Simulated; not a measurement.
GdP:

```
Gd P
1.0
     0.00000    2.86994    2.86994
     2.86994    0.00000    2.86994
     2.86994    2.86994    0.00000
Gd P
1 1
Direct
  0.00000 0.00000 0.00000
  0.50000 0.50000 0.50000
```

The cell comes from a database or a generator and needn't be the stable form of this composition.

* Program: an electronic-structure code
* Task: single point
* Functional: PBEsol
* Potentials or basis: built-in PAW
* Cutoff: 420 eV (not typed: the program's choice for these potentials)
* k mesh: 8 × 8 × 8
* Occupations: fermi-dirac, width 0.05 eV
* Spin: collinear spin, ferromagnetic start
* Starting moments: [7.0, 0.0] μB

On this cell: pressure -3.6 GPa; largest force zero by symmetry; net moment 6.98 μB per cell; site moments Gd +6.93; P -0.07 μB; band gap on the k mesh none (metal or under the smearing width).

The same run follows on a disturbed copy (atoms moved at random, drawn with an rms of 0.05 Å):

```
CELL_PARAMETERS angstrom
0.00000 2.86994 2.86994
2.86994 0.00000 2.86994
2.86994 2.86994 0.00000
ATOMIC_POSITIONS crystal
Gd 0.01525 0.99141 0.99629
P 0.50387 0.48165 0.50204
```

Question: What does the disturbed cell give?

Answer: The energy (extrapolated to zero smearing) moves by +4.4 meV/atom; pressure -3.5 GPa; largest force 0.273 eV/Å; net moment 6.98 μB per cell; site moments Gd +6.92; P -0.07 μB; band gap on the k mesh none (metal or under the smearing width).

Forces on the atoms (eV/Å):
```
Gd  -0.048 -0.068 -0.259
P    0.048  0.068  0.259
```

Stress tensor (GPa, compression positive):
```
-3.59 -0.01 -0.02
-0.01 -3.58 -0.03
-0.02 -0.03 -3.25
```

Caveats: spin-orbit coupling is left out, which moves the levels of the heavy elements; a cell with one magnetic atom can't hold antiferromagnetic order, which such compounds often take; without U or exact exchange the f levels are misplaced, which can shift volumes; the PAW data sets come from PBE, with cores solved anew for the run's functional, which leaves a small shift of forces and pressure.

Timing: of two timed runs behind this (PBEsol single point; inputs of 2 atoms), the shorter took 2.9 s of wall time and the longer 45 s, on 2 threads of Arm Neoverse V1. Launch command: `dft run input.yaml --threads 2 --pin off --max-ram 5632MiB --backend cpu --events-out ev --progress --plain --runs-dir out`. The hosts were shared, so the times are rough. The program was a development build.
